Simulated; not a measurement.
Starting structure of a cell relaxation (symmetry kept):

```
CELL_PARAMETERS angstrom
3.57799 0.00000 0.00000
-1.78899 3.09863 0.00000
0.00000 0.00000 6.22550
ATOMIC_POSITIONS crystal
Ti 0.00000 0.00000 0.97869
Te 0.66667 0.33333 0.27548
Se 0.33333 0.66667 0.74583
```

The calculation used DFT PBE+D3(BJ), scalar-relativistic, plane waves, PAW.

Cutoff 420 eV; k points 15×15×8 on the computed 3-atom cell (Γ-centred); Gaussian smearing, width 0.10 eV; no spin polarisation.

Question: What does it relax to?

Answer: The volume stays the same within 0.01 Å³/atom to 23.01 Å³/atom, and the energy changes by under 0.1 meV/atom. Final structure:
```cif
data_structure
_symmetry_space_group_name_H-M 'P3m1'
_symmetry_Int_Tables_number 156
_cell_length_a 3.5780
_cell_length_b 3.5780
_cell_length_c 6.2255
_cell_angle_alpha 90.000
_cell_angle_beta 90.000
_cell_angle_gamma 120.000
_cell_volume 69.02
loop_
_atom_site_label
_atom_site_type_symbol
_atom_site_symmetry_multiplicity
_atom_site_Wyckoff_symbol
_atom_site_fract_x
_atom_site_fract_y
_atom_site_fract_z
_atom_site_occupancy
Ti1 Ti 1 a 0.00000 0.00000 0.97869 1
Te1 Te 1 c 0.66667 0.33333 0.27548 1
Se1 Se 1 b 0.33333 0.66667 0.74583 1
```

Cost: 1 run of about 1.3 core-minutes, on Intel Xeon Platinum 8259CL (Skylake/Cascade Lake) (shared hosts).